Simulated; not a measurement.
Telling polymorphs of BaF₂ apart by 137Ba

Level of theory: DFT, r2SCAN, plane waves and PAW, scalar-relativistic, 500 eV cutoff. Q(137Ba) = 236.0 mb, I = 3/2. The cells come from the COD and the Materials Project (computed, not necessarily observed phases), with the atoms as given or relaxed (PBE, cell held). Spin–orbit coupling is left out, which moves gradients at and beside heavy atoms (Ba) by some per cent and at some sites by far more.

Task: A calculated 137Ba parameter set reads: no gradient. Which structure does it belong to?
A. Fm-3m, 3 atoms in the cell run; Ba site: 8 F at 2.68 Å
B. Pnma, 12 atoms in the cell run; Ba site: 9 F at 2.61–3.02 Å

Result: A. BaF2 in Fm-3m gives no gradient; there Ba has 8 F at 2.68 Å. BaF2 in Pnma gives |C_Q| = 43.7 MHz, η = 0.78; there Ba has 9 F at 2.61–3.02 Å.

Timing: of two timed runs behind this (inputs of 3 to 12 atoms), the shorter needed 7.1 s of wall time and the longer 31 s, on one thread of Arm Neoverse V1 or Arm Neoverse V2. The hosts were shared, so the times are rough. The program was a development build.
